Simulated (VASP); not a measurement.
# GaSb (P1) in VASP: convergence with ENAUG

Aim: find how far ENAUG must go before the results for GaSb settle, at PBE. This setting moves, with any that are tied to it; all else stays.

Everything below comes from runs of VASP 6.6.1. Logs are shortened: lines on timing, memory, paths and dates and some standing lists are left out, and cuts for length are marked.

## Step 1: The cell of the first run

The typed cell holds 2 atoms: a = 4.326 Å, b = 4.326 Å, c = 4.326 Å, α = 60.00°, β = 60.00°, γ = 60.00°.

The cell isn't the ideal one: atoms moved at random, drawn with an rms of 0.02 Å.

## Step 2: With ENAUG 300

INCAR reads:

```
SYSTEM = GaSb
PREC = Medium ; ENCUT = 500
EDIFF = 1E-6 ; ISMEAR = 0
SIGMA = 0.02 ; LREAL = .FALSE.
LASPH = .TRUE. ; NELM = 100
ALGO = Fast ; ISIF = 2
LWAVE = .FALSE. ; LCHARG = .FALSE.
GGA = PE ; NBANDS = 11
ENAUG = 300
```

KPOINTS reads:

```
regular mesh
0
G
  6 6 6
  0 0 0
```

POSCAR reads:

```
GaSb
1.0
    0.0000000000      3.0590000000      3.0590000000
    3.0590000000      0.0000000000      3.0590000000
    3.0590000000      3.0590000000      0.0000000000
Sb Ga
1 1
Direct
    0.7535130000      0.7459370000      0.7504090000
    0.0001660000      0.0017710000     -0.0016480000
```

Potentials or basis: VASP PAW PBE potentials, release 64 (Sb, Ga).

The run is started by

```
$ cat potpaw_PBE.64/Sb/POTCAR potpaw_PBE.64/Ga/POTCAR > POTCAR
$ mpirun -np 1 vasp_std > vasp.out
```

OUTCAR:

```text
SYSTEM = GaSb
   PREC = Medium
   ENCUT = 500
   EDIFF = 1E-6
   ISMEAR = 0
   LREAL = .FALSE.
   LASPH = .TRUE.
   NELM = 100
   ISIF = 2
   GGA = PE

 Found    112 irreducible k-points:

 Following reciprocal coordinates:
            Coordinates               Weight
  0.000000  0.000000  0.000000      1.000000
  0.166667  0.000000  0.000000      2.000000
  0.000000  0.166667  0.000000      2.000000
  0.000000  0.000000  0.166667      2.000000
  0.166667  0.166667  0.166667      2.000000
  0.333333  0.000000  0.000000      2.000000
   k-points           NKPTS =    112   k-points in BZ     NKDIM =    112   number of bands    NBANDS=     11
   number of dos      NEDOS =    301   number of ions     NIONS =      2
   total plane-waves  NPLWV =  13824
   dimension x,y,z NGX =    24 NGY =   24 NGZ =   24
   dimension x,y,z NGXF=    24 NGYF=   24 NGZF=   24
   ions per type =               1   1
   NGX,Y,Z   is equivalent  to a cutoff of   9.22,  9.22,  9.22 a.u.
   NGXF,Y,Z  is equivalent  to a cutoff of   9.22,  9.22,  9.22 a.u.
 SYSTEM =  GaSb
   PREC   = medium    normal or accurate (medium, high low for compatibility)
   ISTART =      0    job   : 0-new  1-cont  2-samecut
   ICHARG =      2    charge: 1-file 2-atom 10-const
   ISPIN  =      1    spin polarized calculation?
   LNONCOLLINEAR =      F non collinear calculations
   LSORBIT =      F    spin-orbit coupling
   LASPH  =      T    aspherical Exc in radial PAW
   ENCUT  =  500.0 eV  36.75 Ry    6.06 a.u.   7.89  7.89  7.89*2*pi/ulx,y,z
   NELM   =    100;   NELMIN=  2; NELMDL= -5     # of ELM steps
   EDIFF  = 0.1E-05   stopping-criterion for ELM
   LREAL  =      F    real-space projection
   EDIFFG = 0.1E-04   stopping-criterion for IOM
   NSW    =      0    number of steps for IOM
   IBRION =     -1    ionic relax: 0-MD 1-quasi-New 2-CG
   NFREE  =      0    steps in history (QN), initial steepest desc. (CG)
[... 43 lines left out ...]

 E-fermi :   4.0142     XC(G=0):  -8.7660

 val. band max:        3.9956184533   @ k =   0.0000   0.0000   0.0000
 cond. band min:       4.0328327938   @ k =   0.0000   0.0000   0.0000
 fundamental gap:      0.0372143404
 Fermi energy:         4.0142375441

 k-point     1 :       0.0000    0.0000    0.0000
  band No.  band energies     occupation
      1      -7.5175      2.00000
      2       3.8690      2.00000
      3       3.9655      1.99943
      4       3.9956      1.81202
      5       4.0328      0.18855
      6       6.6993      0.00000
      7       6.7214      0.00000
      8       6.7937      0.00000
      9       9.7614      0.00000
     10      12.5275      0.00000
     11      12.5278      0.00000
[... 57 lines left out ...]
 k-point     6 :       0.3333    0.0000    0.0000
  band No.  band energies     occupation
      1      -6.5208      2.00000
      2      -1.1876      2.00000
      3       2.9529      2.00000
      4       3.0361      2.00000
      5       4.5384      0.00000
      6       7.6581      0.00000
      7       7.7711      0.00000
      8      10.3986      0.00000
      9      10.9997      0.00000
     10      12.0479      0.00000
     11      12.0835      0.00000

 [... further k-points ...]

------------------------ aborting loop because EDIFF is reached ----------------------------------------

  FORCE on cell =-STRESS in cart. coord.  units (eV):
  Direction    XX          YY          ZZ          XY          YZ          ZX
  --------------------------------------------------------------------------------------
  -------------------------------------------------------------------------------------
  Total        0.9275990      0.9278335      0.9275643     -0.0624410     -0.0903969      0.1275791
  in kB       25.9598639     25.9664272     25.9588925     -1.7474778     -2.5298546      3.5704402
  external PRESSURE =      25.9617279 kB  Pullay stress =       0.0000000 kB

 VOLUME and BASIS-vectors are now :
 -----------------------------------------------------------------------------
  energy-cutoff  :      500.00
  volume of cell :       57.25
      direct lattice vectors                 reciprocal lattice vectors
     0.000000000  3.059000000  3.059000000    -0.163452109  0.163452109  0.163452109
     3.059000000  0.000000000  3.059000000     0.163452109 -0.163452109  0.163452109
     3.059000000  3.059000000  0.000000000     0.163452109  0.163452109 -0.163452109

 POSITION                                       TOTAL-FORCE (eV/Angst)
 -----------------------------------------------------------------------------------
      4.57732      4.60050      4.58682         0.098997     -0.138501      0.069289
      3.05938      3.05447      0.00593        -0.098997      0.138501     -0.069289
 -----------------------------------------------------------------------------------
    total drift:                               -0.000265      0.000309     -0.000182

  FREE ENERGIE OF THE ION-ELECTRON SYSTEM (eV)
  ---------------------------------------------------
  free  energy   TOTEN  =        -7.3245778321 eV

  energy  without entropy=       -7.3245337286  energy(sigma->0) =       -7.32455578
```

OSZICAR:

```text
N       E                     dE             d eps       ncg     rms          rms(c)
DAV:   1     0.180259288277E+02    0.18026E+02   -0.30173E+03  2464   0.576E+02
DAV:   2    -0.644640832887E+01   -0.24472E+02   -0.23701E+02  3091   0.857E+01
DAV:   3    -0.738731659876E+01   -0.94091E+00   -0.93873E+00  3100   0.175E+01
DAV:   4    -0.739457022755E+01   -0.72536E-02   -0.72528E-02  2882   0.182E+00
DAV:   5    -0.739467127305E+01   -0.10105E-03   -0.10105E-03  2927   0.225E-01    0.377E+00
RMM:   6    -0.734490543850E+01    0.49766E-01   -0.18741E-02  2483   0.777E-01    0.230E+00
RMM:   7    -0.732322089003E+01    0.21685E-01   -0.42799E-02  2595   0.125E+00    0.196E-01
RMM:   8    -0.732419857639E+01   -0.97769E-03   -0.42936E-03  2627   0.445E-01    0.650E-02
RMM:   9    -0.732454895693E+01   -0.35038E-03   -0.95195E-04  2822   0.201E-01    0.261E-02
RMM:  10    -0.732457432415E+01   -0.25367E-04   -0.16041E-04  2906   0.855E-02    0.931E-03
RMM:  11    -0.732457761402E+01   -0.32899E-05   -0.35840E-05  3036   0.377E-02    0.619E-03
RMM:  12    -0.732457783213E+01   -0.21811E-06   -0.39114E-06  2742   0.142E-02
   1 F= -.73245778E+01 E0= -.73245558E+01  d E =-.441035E-04
```

stdout:

```text
POSCAR found type information on POSCAR SbGa
 POSCAR found :  2 types and       2 ions
 scaLAPACK will be used
 LDA part: xc-table for (Slater+PW92), standard interpolation
 POSCAR, INCAR and KPOINTS ok, starting setup
 FFT: planning ... GRIDC
 FFT: planning ... GRID_SOFT
 FFT: planning ... GRID
 WAVECAR not read
 entering main loop
```

It took 18 s on 1 thread of Intel Xeon Platinum 8488C (Sapphire Rapids), shared host; peak memory 0.17 GiB.

What came out:

| Item | Value |
| --- | --- |
| Free energy | -7.3246 eV |
| Pressure | 2.6 GPa |
| Largest force | 0.184 eV/Å |
| Band gap on the k mesh | 0.04 eV, direct |

## Step 3: With ENAUG 400

INCAR, as its differences from that of step 2:

```diff
@@ -8,2 +8,2 @@
 GGA = PE ; NBANDS = 11
-ENAUG = 300
+ENAUG = 400
```

KPOINTS is that of step 2.

POSCAR is that of step 2.

Potentials or basis: VASP PAW PBE potentials, release 64 (Sb, Ga).

The run is started by

```
$ cat potpaw_PBE.64/Sb/POTCAR potpaw_PBE.64/Ga/POTCAR > POTCAR
$ mpirun -np 1 vasp_std > vasp.out
```

Run time: 18 s. Hardware: 1 thread of Intel Xeon Platinum 8488C (Sapphire Rapids), shared host; peak memory 0.17 GiB.

Results:

* Free energy: -7.3245 eV
* Pressure: 2.6 GPa
* Largest force: 0.184 eV/Å
* Band gap on the k mesh: 0.04 eV, direct

## Step 4: With ENAUG 500

INCAR, as its differences from that of step 3:

```diff
@@ -8,2 +8,2 @@
 GGA = PE ; NBANDS = 11
-ENAUG = 400
+ENAUG = 500
```

KPOINTS is that of step 3.

POSCAR is that of step 3.

The run is started by

```
$ cat potpaw_PBE.64/Sb/POTCAR potpaw_PBE.64/Ga/POTCAR > POTCAR
$ mpirun -np 1 vasp_std > vasp.out
```

It took 18 s on 1 thread of Intel Xeon Platinum 8488C (Sapphire Rapids), shared host; peak memory 0.17 GiB.

Results:

```
Free energy            : -7.3246 eV
Pressure               : 2.6 GPa
Largest force          : 0.184 eV/Å
Band gap on the k mesh : 0.04 eV, direct
```

## Step 5: With ENAUG 700

INCAR, as its differences from that of step 4:

```diff
@@ -8,2 +8,2 @@
 GGA = PE ; NBANDS = 11
-ENAUG = 500
+ENAUG = 700
```

KPOINTS is that of step 4.

POSCAR is that of step 4.

The run is started by

```
$ cat potpaw_PBE.64/Sb/POTCAR potpaw_PBE.64/Ga/POTCAR > POTCAR
$ mpirun -np 1 vasp_std > vasp.out
```

Run time: 18 s. Hardware: 1 thread of Intel Xeon Platinum 8488C (Sapphire Rapids), shared host; peak memory 0.18 GiB.

What came out:

* Free energy: -7.3246 eV
* Pressure: 2.6 GPa
* Largest force: 0.184 eV/Å
* Band gap on the k mesh: 0.04 eV, direct

## Step 6: With ENAUG 900

INCAR, as its differences from that of step 5:

```diff
@@ -8,2 +8,2 @@
 GGA = PE ; NBANDS = 11
-ENAUG = 700
+ENAUG = 900
```

KPOINTS is that of step 5.

POSCAR is that of step 5.

Potentials or basis: VASP PAW PBE potentials, release 64 (Sb, Ga).

The run is started by

```
$ cat potpaw_PBE.64/Sb/POTCAR potpaw_PBE.64/Ga/POTCAR > POTCAR
$ mpirun -np 1 vasp_std > vasp.out
```

Run time: 19 s. Hardware: 1 thread of Intel Xeon Platinum 8488C (Sapphire Rapids), shared host; peak memory 0.18 GiB.

What came out:

- Free energy: -7.3246 eV
- Pressure: 2.6 GPa
- Largest force: 0.184 eV/Å
- Band gap on the k mesh: 0.04 eV, direct

## Step 7: With ENAUG 1200

INCAR, as its differences from that of step 6:

```diff
@@ -8,2 +8,2 @@
 GGA = PE ; NBANDS = 11
-ENAUG = 900
+ENAUG = 1200
```

KPOINTS is that of step 6.

POSCAR is that of step 6.

The run is started by

```
$ cat potpaw_PBE.64/Sb/POTCAR potpaw_PBE.64/Ga/POTCAR > POTCAR
$ mpirun -np 1 vasp_std > vasp.out
```

Run time: 18 s. Hardware: 1 thread of Intel Xeon Platinum 8488C (Sapphire Rapids), shared host; peak memory 0.19 GiB.

Results:

```
Free energy            : -7.3246 eV
Pressure               : 2.6 GPa
Largest force          : 0.184 eV/Å
Band gap on the k mesh : 0.04 eV, direct
```

## Step 8: With ENAUG 1600

INCAR, as its differences from that of step 7:

```diff
@@ -8,2 +8,2 @@
 GGA = PE ; NBANDS = 11
-ENAUG = 1200
+ENAUG = 1600
```

KPOINTS is that of step 7.

POSCAR is that of step 7.

The run is started by

```
$ cat potpaw_PBE.64/Sb/POTCAR potpaw_PBE.64/Ga/POTCAR > POTCAR
$ mpirun -np 1 vasp_std > vasp.out
```

Wall time 18 s (1 thread of Intel Xeon Platinum 8488C (Sapphire Rapids), shared host); peak memory 0.2 GiB.

Results (log left out):

```yaml
Free_energy: -7.3246 eV
Pressure: 2.6 GPa
Largest_force: 0.184 eV/Å
Band_gap_on_the_k_mesh: 0.04 eV, direct
```

## Step 9: Result

| ENAUG | energy less the tightest run, at zero smearing (meV/atom) | SCF cycles | CPU time (s) | peak memory (GiB) |
| --- | --- | --- | --- | --- |
| 300 | 0.01 | 12 | 14 | 0.17 |
| 400 | 0.03 | 12 | 14 | 0.17 |
| 500 | 0.00 | 12 | 13 | 0.17 |
| 700 | 0.01 | 12 | 14 | 0.18 |
| 900 | 0.00 | 12 | 14 | 0.18 |
| 1200 | 0.00 | 12 | 14 | 0.19 |
| 1600 | 0.00 | 12 | 14 | 0.2 |

Against the tightest run, the energy stays within 1 meV/atom from 300 on. The tightest run that finished is the yardstick and may itself not be fully converged.

Caveats: spin-orbit coupling is left out, which moves the levels of the heavy elements.
